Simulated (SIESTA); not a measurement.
Crystal: CuO (Tenorite).

```
CELL_PARAMETERS angstrom
2.34185 -1.71130 0.00000
2.34185 1.71130 0.00000
-0.85003 0.00000 5.05787
ATOMIC_POSITIONS crystal
Cu 0.50000 0.00000 0.50000
Cu 0.00000 0.50000 0.00000
O 0.41840 0.58160 0.75000
O 0.58160 0.41840 0.25000
```

Base run:

```yaml
Program: SIESTA 5.4.2
Functional: PBE
Potentials_or_basis: PseudoDojo 0.4 standard (PBE files)
Basis: TZDP (energy shift 0.003 Ry; two zetas on semicore shells)
Grid_cutoff: 800 Ry
Energy_shift: 0.003 Ry
k_mesh: 10 × 10 × 5
Occupations: fermi-dirac, width 0.05 eV
Spin: no spin polarisation
```

Its results: band gap on the k mesh none (metal or under the smearing width); pressure 5.7 GPa; largest force 0.140 eV/Å.

Problem. The run is repeated on the same cell with these changes: basis from TZDP (energy shift 0.003 Ry; two zetas on semicore shells) to DZP (energy shift 0.003 Ry; two zetas on semicore shells). What comes out?

Solution. Band gap on the k mesh none (metal or under the smearing width); pressure 7.0 GPa; largest force 0.096 eV/Å.

Caveats: short orbitals over semicore shells can move pressures by several GPa; the basis of atomic orbitals isn't converged, which shifts pressures, moduli and gaps; the run has no spin polarisation; semilocal functionals often make such compounds metallic where correlation or magnetic order opens a gap, which also shifts bond lengths.

Cost: of two timed runs behind this (PBE band structure; inputs of 4 atoms), the shorter needed 43 s of wall time and the longer 90 s, on one thread of Intel Xeon 6975P-C (Granite Rapids). Launch command of the longer: `siesta CuO.fdf > CuO.out 2>&1`. The hosts were shared with other jobs, which can slow a run.
